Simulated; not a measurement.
# CrAgS2: experiment and calculation

**The experiment to reproduce.**

“Magneto-elastic coupling and unconventional magnetic ordering in triangular multiferroic AgCrS2”, 2010, arxiv:1009.2616 reports, for a powder of CrAgS2 at 300 K: lattice constant a 3.4979 ± 0.0001 Å.

From “Large Magnetic-Field-Induced Strain at the Magnetic Order Transition in Triangular Antiferromagnet AgCrS2”, 2021, arxiv:2104.03471, for a ceramic of CrAgS2 at 300 K: lattice constant c 20.549 ± 0.005 Å.

How close the calculation comes is told below.

Theory: DFT PBE, scalar-relativistic, plane waves, PAW.

Cutoff 420 eV; k points 12×12×12 on the computed 4-atom cell (Γ-centred); Gaussian smearing, width 0.02 eV; collinear spin from starting moments 2.94 0 0 0 μB.

Relaxed structure, symmetry kept:

```cif
data_structure
_symmetry_space_group_name_H-M 'R3m:H'
_symmetry_Int_Tables_number 160
_cell_length_a 3.5432
_cell_length_b 3.5432
_cell_length_c 20.3657
_cell_angle_alpha 90.000
_cell_angle_beta 90.000
_cell_angle_gamma 120.000
_cell_volume 221.42
loop_
_atom_site_label
_atom_site_type_symbol
_atom_site_symmetry_multiplicity
_atom_site_Wyckoff_symbol
_atom_site_fract_x
_atom_site_fract_y
_atom_site_fract_z
_atom_site_occupancy
Cr1 Cr 3 a 0.66667 0.33333 0.33255 1
Ag1 Ag 3 a 0.66667 0.33333 0.17915 1
S1 S 3 a 0.66667 0.33333 0.05996 1
S2 S 3 a 0.00000 0.00000 0.26694 1
```

| Property | Result |
| --- | --- |
| Space group | R3m (No. 160) |
| Volume per atom | 18.45 Å³ |
| Formation energy from the elements' standard states (uncorrected) | -0.485 eV/atom |
| Kohn–Sham band gap | 0.81 eV |
| Löwdin character of the top 1 eV of the valence band | Cr 3d 58 %, S 3p 31 % |
| Löwdin character of the lowest 1 eV of the conduction band | Cr 3d 63 %, S 3p 18 %, unprojected 6 % (semilocal functionals without a Hubbard U place empty 3d levels too low) |
| Bader charges (e) | Cr (1 in the cell) 1.29, Ag (1 in the cell) 0.39, S (1 in the cell) -0.81, S (1 in the cell) -0.87 |
| Total moment | 3.00 μB per cell |
| Site moments (μB; atoms counted from 1 over the whole cell) | Cr (atom 1) 2.67, S (atom 3) -0.06 |

The cell holds one magnetic atom, so it can only be ferromagnetic; an antiferromagnetic order may lie lower.

Only this magnetic start was tried.

A measured lattice constant a of CrAgS2 is 3.4979 Å (300 K; powder; the paper above); the calculated 3.543 Å misses it by +1.3 %. 2 values of this kind are on record (3.4979 to 3.4987 Å); this one was drawn at random, those with a stated uncertainty first. A measured lattice constant c of CrAgS2 is 20.549 Å (300 K; ceramic; the paper above); the calculated 20.366 Å misses it by -0.9 %. 2 values of this kind are on record (20.5369 to 20.549 Å); this one was drawn at random, those with a stated uncertainty first. The calculation is for 0 K without zero-point motion. The calculated magnetic order may not be the real one, and cell, gap and energy hang on it, so these differences aren't the functional's alone.

Cost: 1 run of about 4.3 core-minutes, on Intel Xeon Platinum 8259CL (Skylake/Cascade Lake) (shared hosts).